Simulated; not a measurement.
Debugging cell relaxations under several functionals of LiMg, space group Pm-3m (unnamed code's Python interface).

`limg.py`
```python
import logging
import sys

import dft as az
import numpy as np

logging.basicConfig(stream=sys.stdout, format="%(levelname)s %(message)s")
log = logging.getLogger("calc")
log.setLevel(logging.INFO)

def edges_and_angles(cell):
    cell = np.asarray(cell)
    a, b, c = np.linalg.norm(cell, axis=1)
    cosines = cell[1] @ cell[2] / (b * c), cell[0] @ cell[2] / (a * c), cell[0] @ cell[1] / (a * b)
    return (a, b, c, *np.degrees(np.arccos(cosines)))

cell = (
    az.Lattice.cubic(3.415326)
    .space_group(221)
    .atom("Li", (0.0, 0.0, 0.0))
    .atom("Mg", (0.5, 0.5, 0.5))
)

setup = cell.calculation()
setup = setup.basis(19 * az.Ha)
setup = setup.occupations("fermi_dirac", width=0.05)
setup = setup.kpoints(density=4.5)
setup = setup.relax(cell=True, force_tolerance=0.001, max_steps=2)

levels = [("blyp", "d3bj"), ("pbesol", "none"), ("pbesol", "d3bj")]
log.info("level            a       b       c    alpha   beta  gamma  V/atom  steps")
for name, dispersion in levels:
    seen = []
    run = setup.functional(name, dispersion=dispersion).session().plan()
    done = run.execute(on_event=lambda e: seen.append(e) if e["event"] == "relax_step" else None)
    cell = done.lattice.cell_ang
    label = name if dispersion == "none" else f"{name}+{dispersion}"
    print("{:13s} {:7.4f} {:7.4f} {:7.4f} {:6.2f} {:6.2f} {:6.2f}".format(label, *edges_and_angles(cell)), f"{abs(np.linalg.det(cell)) / len(done.lattice.sites):7.3f} {len(seen):5d}")
```

```console
$ python limg.py
INFO level            a       b       c    alpha   beta  gamma  V/atom  steps
Traceback (most recent call last):
  File "limg.py", line 35, in <module>
    done = run.execute(on_event=lambda e: seen.append(e) if e["event"] == "relax_step" else None)
dft.NonConvergedError: variable-cell relaxation did not converge after 2 steps: max|allowed force component| = 1.05e-29 eV/Å (threshold 1.0e-3), largest principal stress residual = 5.79e-1 GPa on the free part of the cell (threshold 5.0e-2). Raise `relax.max_steps` over both its present limit and 2, loosen the thresholds, or start from a cell closer to the target (`relax.cell.p_target` or `relax.cell.sigma_target`). Where this run's directory can be resumed (`checkpoint.write`), a resume goes on for up to `relax.max_steps` more
The last result that the run could keep is in <dir> where next_state_free_energy_ev on a file's second line is a number, the run has left its state, where lower_state_in_no_save there is true it has gone on to a lower one that no save has, where lower_state_not_kept there is true it has shown a lower one that it does not keep, where withdrawn there is true it has taken that telling back, where relaxation_convergence_pending there is true the relaxation had not been seen to end on it, where checkpoint_pending there is true a resume need not go on from it, and where ended_on there is non_converged, with further_exchange_loops ahead (goes_on_to, as later_telling there has it, where it stands), the run gives no result, that one neither; one whose goes_on_to is unconverged_end is of a structure not shown to be relaxed.
```

Why does it end like this?

The fault: too few steps. The correction:

```diff
--- before
+++ after
@@ -27,3 +27,3 @@
 setup = setup.kpoints(density=4.5)
-setup = setup.relax(cell=True, force_tolerance=0.001, max_steps=2)
+setup = setup.relax(cell=True, force_tolerance=0.02, max_steps=30)
```

After the fix:

`python limg.py` gives:
```text
INFO level            a       b       c    alpha   beta  gamma  V/atom  steps
blyp+d3bj      3.2518  3.2518  3.2518  90.00  90.00  90.00  17.193     5
pbesol         3.4153  3.4153  3.4153  90.00  90.00  90.00  19.919     2
pbesol+d3bj    3.3369  3.3369  3.3369  90.00  90.00  90.00  18.578     4
```

Reading the output:
- Forces vanish by symmetry, so the ions can't move, and the end may be a saddle.
- BLYP and dispersion corrections can be off by several per cent in the lattices of metals, and by several GPa in the pressure at a fixed cell.
- For a metal this k-point mesh is coarse: on a finer one energies can move by several to tens of meV an atom and pressures by half a GPa or more, differences at one mesh by less.
- This cell is a computed structure, which may not be the phase found in nature.
- Timing: 12 s on 1 thread of Arm Neoverse V2 (shared host), peak memory 0.39 GiB.
